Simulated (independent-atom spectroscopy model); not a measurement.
Ion backscattering of TaSe₃

Material: TaSe₃, density 7.621 g/cm³ (from a DFT-relaxed cell). Calculated for a thin film: kinematic factor at the mean atomic weight, Rutherford cross section in the laboratory frame with L'Ecuyer screening, area = atoms × cross section. Energy loss, isotope splitting and nuclear resonances are left out, resolution is ideal, and atoms about as light as the ion give no peak.

Conditions: 1 MeV ⁴He ions, scattering angle 120°.

```csv
energy (keV),assignment,relative intensity,kinematic factor,cross section (b/sr)
859,Se,66.2,0.8588,10.5
936,Ta,100.0,0.9358,47.6
```

**Question.** How do the shares of the listed intensity compare with the atomic fractions?

**Answer.** Ta: 60.2 % of the intensity, 25.0 % of the atoms; Se: 39.8 % of the intensity, 75.0 % of the atoms. The Rutherford cross section grows roughly as Z².
